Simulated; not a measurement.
## In: the effect of functional

Crystal: In.

```
CELL_PARAMETERS angstrom
3.40090 0.00000 0.00000
-1.70045 2.94527 0.00000
0.00000 0.00000 5.61719
ATOMIC_POSITIONS crystal
In 0.66667 0.33333 0.75000
In 0.33333 0.66667 0.25000
```

This isn't the form of In at room conditions, which is tetragonal.

The cell isn't the ideal one: volume scaled by 1.06.

Alike in all runs:

```yaml
Program: an electronic-structure code
Task: single point
Potentials_or_basis: all-electron LAPW, scalar-relativistic
Basis_error_allowed: 0.001 eV/atom
k_mesh: 9 × 9 × 5
Occupations: fermi-dirac, width 0.05 eV
Spin: no spin polarisation
```

```tsv
functional	cutoff	pressure (GPa)
LDA	160 eV (chosen from the basis error)	-4.3
PBEsol	160 eV (chosen from the basis error)	?
r2SCAN	159 eV (chosen from the basis error)	-2.2
```

Question: What does the run with functional PBEsol give?

Answer: Pressure -3.0 GPa.

Runs at the PBE level aren't shown here.

Wall time of the runs with 2 atoms in the input: LDA single point, 9.2 s; PBEsol single point, 12 s; r2SCAN single point, 14 s. They ran on one thread of Intel Xeon at 2.7 GHz. This isn't a like-for-like benchmark. The hosts were shared, and the program was a development build.
